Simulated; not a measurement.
**TiOs, settings compared**

Launch command:

```bash
dft run input.yaml --threads 1 --pin off --max-ram 2560MiB --backend cpu --events-out ev --progress --plain --runs-dir out
```

input.yaml:

```yaml
crystal:
  lattice:
    - [3.082657, 0.0, 0.0]
    - [0.0, 3.082657, 0.0]
    - [0.0, 0.0, 3.082657]
  atoms:
    - { symbol: Ti, position: [0.5, 0.5, 0.5] }
    - { symbol: Os, position: [0.0, 0.0, 0.0] }
  symmetry: { tolerance: 0.0003 }
kpoints:
  mp_grid: { grid: [6, 6, 6], shift: [0, 0, 0] }
magnetization:
  spin_polarized: false
scf:
  occupations: { method: fermi_dirac }
hamiltonian:
  pseudopotentials: { kind: paw }
  xc: pbe
basis:
  ecutwfc: 420
output:
  forces: true
  stress: true
  eigenvalues: true
  write_density: true
  write_potential: true
  elf: true
  volumetric_format: npy
relax:
  max_steps: 40
  cell: {}
```

Origin of the cell: a database entry, scaled a little.

The smearing width isn't typed, so it takes its default of 0.1 eV.

Output of this run (shortened):

```
SCF iter   1: F=—  HF=-13885.607732 eV  Δρ=3.22e-3  dr2=1.86e-3
SCF iter   2: F=—  HF=-13885.608099 eV  Δρ=1.55e-3  dr2=3.41e-4
SCF iter   3: F=—  HF=-13885.608159 eV  Δρ=1.28e-4  dr2=2.45e-6
SCF iter   4: F=—  HF=-13885.608156 eV  Δρ=3.72e-5  dr2=1.62e-7
SCF iter   5: F=-13885.608156 eV  HF=-13885.608156 eV  Δρ=6.17e-6  dr2=2.95e-9
SCF iter   6: F=-13885.608156 eV  HF=-13885.608156 eV  Δρ=6.14e-7  dr2=2.89e-11
relax step   1: F+E_penalty+E_count = -13885.608156 eV  Δ(F+E_penalty+E_count) = +0.000e0 eV  max|allowed force component| = 0.0 eV/Å  Δτ_max = 0.0000 Å  P = +2.882 GPa  Ω = 29.294 Å³  (6 SCF […]
relax step   2: F+E_penalty+E_count = -13885.606653 eV  Δ(F+E_penalty+E_count) = +1.502e-3 eV  max|allowed force component| = 0.0 eV/Å  Δτ_max = 0.0000 Å  P = -3.283 GPa  Ω = 30.041 Å³  energ […]
relax step   3: F+E_penalty+E_count = -13885.611038 eV  Δ(F+E_penalty+E_count) = -2.882e-3 eV  max|allowed force component| = 0.0 eV/Å  Δτ_max = 0.0000 Å  P = -0.064 GPa  Ω = 29.638 Å³  energ […]
relax step   4: F+E_penalty+E_count = -13885.611042 eV  Δ(F+E_penalty+E_count) = -4.024e-6 eV  max|allowed force component| = 0.0 eV/Å  Δτ_max = 0.0000 Å  P = -0.001 GPa  Ω = 29.631 Å³  energ […]
relax step   5: F+E_penalty+E_count = -13885.611112 eV  Δ(F+E_penalty+E_count) = -7.045e-5 eV  max|allowed force component| = 0.0 eV/Å  Δτ_max = 0.0000 Å  P = -0.002 GPa  Ω = 29.631 Å³  stress off target by 2.15e-3 GPa […]
SCF 5 converged in 8 iterations: F = -13885.611112 eV  dr2 = 3.64e-18
basis re-selected at this cell: Δ(F+E_penalty+E_count) = -7.045e-5 eV, ΔP = -0.001 GPa vs the last step (what re-selecting the basis moved, of the pressure what is left beyond the Pulay corre […]
SCF converged after 8 iterations
Free energy (F): -13885.611112 eV
Harris-Foulkes:  -13885.611112 eV  (|F-HF|=0.00e0)
Internal energy: -13885.595738 eV  (E = F + TS)
E sigma→0 (E₀):  -13885.603425 eV
Entropy (-TS):   -0.015375 eV (-7.687 meV/atom)
Fermi energy:    20.134950 eV
--- Per-component energies (eV) ---
  E_band       = -233.870495
  E_kinetic    = 835.671617
  E_local      = -1601.596780  (includes V_loc(G=0)·N_el)
  E_nonlocal   = 3.939739
  E_hartree    = 657.395307
  E_xc         = -365.317751
  E_vxc        = -407.514251  (∫ρ·V_xc dr)
  E_paw        = -10058.575240  (= ΣΔE_a)
  E_vpaw       = -379.161466  (= ΣTr[D̂ρ^β])
  E_aug_tail   = 0.000032  (compensation charges beyond the density's cutoff)
  E_ewald      = -3357.112661
  E_smearing   = -0.015375  (= −TS)
  Σ components = -13885.611112   (vs F -13885.611112, Δ=0.00e0)
--- Forces (eV/Å), atoms counted from 1 ---
  atom   1  Ti    -0.000000     0.000000     0.000000
  atom   2  Os     0.000000     0.000000    -0.000000
  max |Σ_I F_I| component: 0.0 eV/Å
--- Stress (GPa, compression-positive) ---
       -0.002150       0.000000       0.000000
        0.000000      -0.002150      -0.000000
        0.000000      -0.000000      -0.002150
  P = ⅓ Tr σ = -0.0022 GPa (-0.022 kbar)
--- Relaxed structure (4 steps of the walk, 3 accepted, 1 SCFs on fresh bases) ---
  F+E_penalty+E_count = -13885.611112 eV   max|allowed force component| = 0.0 eV/Å   (the final SCF, on the basis selected at the relaxed cell)
  cell:  # Å, volume = 29.6307 Å³
    - [3.094431, 0.0, 0.0]
    - [0.0, 3.094431, 0.0]
    - [0.0, 0.0, 3.094431]
  atoms:
    - { symbol: Ti, position: [0.5, 0.5, 0.5] }
    - { symbol: Os, position: [0.0, 0.0, 0.0] }
```

The same input was run again with these changes:

1. `kpoints.mp_grid.grid` [6, 6, 6] → [8, 8, 8]; `hamiltonian.pseudopotentials` { kind: paw } → { kind: nc, accuracy: standard }
2. `magnetization` { spin_polarized: false } → { spin_polarized: true } (starts: ferro); `scf.convergence.dr2_threshold` default → 0.0001; typed moments: Ti1 2, Os2 2
3. `kpoints.mp_grid.shift` [0, 0, 0] → [0.5, 0.5, 0.5]; `scf.n_extra_bands` default → 16
4. `basis.xc_grid` default → 1

```tsv
run	end	SCF iterations	volume (Å³/atom)	max force component (eV/Å)	moment (μB)	ΔE(σ→0) (meV/atom)
base	converged	32	14.82	0.000	–	0
1	converged	75	14.89	0.000	–	–
2	converged	36	14.82	0.000	0.00	0.00
3	converged	32	14.86	0.000	–	-2.27
4	converged	32	14.82	0.000	–	0.00
```

Energies are compared only where functional, datasets, charge and starting cell are the same.

Caveats of the base run: no moments, though an odd count or open d shells may carry them; no spin-orbit coupling, though heavy elements are present; the k mesh is coarse if the cell is a metal; the relaxation held the start's symmetry, so the end may be a saddle point.

Run 1: the cutoff lies below the datasets' advice.
Run 2: a starting moment was lost; the SCF threshold is loose for forces.

The base run took 4.7 s on 1 thread of Arm Neoverse V2 (shared host), peak memory 0.3 GiB, from the program's own first density.
